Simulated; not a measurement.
Method: DFT PBE, scalar-relativistic, plane waves, PAW. Settings: cutoff 420 eV, Γ-centred meshes spaced at most about 0.3 Å⁻¹ (2π included), Gaussian smearing. No spin polarisation.

These are static total energies at zero pressure.

Compare these two cells of Bi2Se3, each relaxed at this level.

A.

```yaml
crystal:
  lattice:
    - [4.11144, 0.00000, 0.00000]
    - [0.00000, 4.11144, 0.00000]
    - [0.00000, 0.00000, 8.40252]
  atoms:
    - { symbol: Bi, position: [0.50000, 0.00000, 0.25936] }
    - { symbol: Bi, position: [0.00000, 0.50000, 0.74064] }
    - { symbol: Se, position: [0.00000, 0.00000, 0.00000] }
    - { symbol: Se, position: [0.50000, 0.00000, 0.63467] }
    - { symbol: Se, position: [0.00000, 0.50000, 0.36533] }
```

B.

```yaml
crystal:
  lattice:
    - [3.75734, 2.16930, 6.59998]
    - [-3.75734, 2.16930, 6.59998]
    - [0.00000, -4.33860, 6.59998]
  atoms:
    - { symbol: Bi, position: [0.84772, 0.84772, 0.84772] }
    - { symbol: Bi, position: [0.65228, 0.65228, 0.65228] }
    - { symbol: Bi, position: [0.15228, 0.15228, 0.15228] }
    - { symbol: Bi, position: [0.34772, 0.34772, 0.34772] }
    - { symbol: Se, position: [0.45581, 0.75000, 0.04419] }
    - { symbol: Se, position: [0.04419, 0.45581, 0.75000] }
    - { symbol: Se, position: [0.25000, 0.95581, 0.54419] }
    - { symbol: Se, position: [0.95581, 0.54419, 0.25000] }
    - { symbol: Se, position: [0.54419, 0.25000, 0.95581] }
    - { symbol: Se, position: [0.75000, 0.04419, 0.45581] }
```

Question: Which is lower in energy, and by how much?

Answer: B is lower, by 60 meV/atom. A has space group P-4m2 (No. 115), 28.4 Å³/atom and a gap of 0.47 eV on its mesh; B has the corundum type, space group R-3c (No. 167), 32.3 Å³/atom and a gap of 0.84 eV. Counting Se atoms around Bi (those within 1.25 times the shortest such distance or 1.15 times the sum of covalent radii), A has Bi 7 and B has Bi 6. The lower one is the more open, so pressure narrows the difference. In A, Bi has 7 Se at 3.00–3.15 Å; Se on a site of symmetry -4m2 has 4 Bi at 3.00 Å; Se on a site of symmetry 2mm has 5 Bi at 3.04–3.15 Å. In B, Bi has 6 Se at 2.94–2.99 Å; Se has 4 Bi at 2.94–2.99 Å. Both come from invented guesses. The lowest form computed isn't among them: it has the tetradymite type, space group R-3m (No. 166), 31.8 Å³/atom, is reached from a cell as deposited in COD and lies 61 meV/atom below the best shown.

These runs have no spin–orbit coupling, which can matter for Bi. Kohn–Sham gaps at this level usually fall short of measured ones. The missing spin–orbit coupling can work the other way here. Cells relaxed within their symmetry can be saddle points. Some candidate types were left out of the draw beforehand, so a known form may be missing.
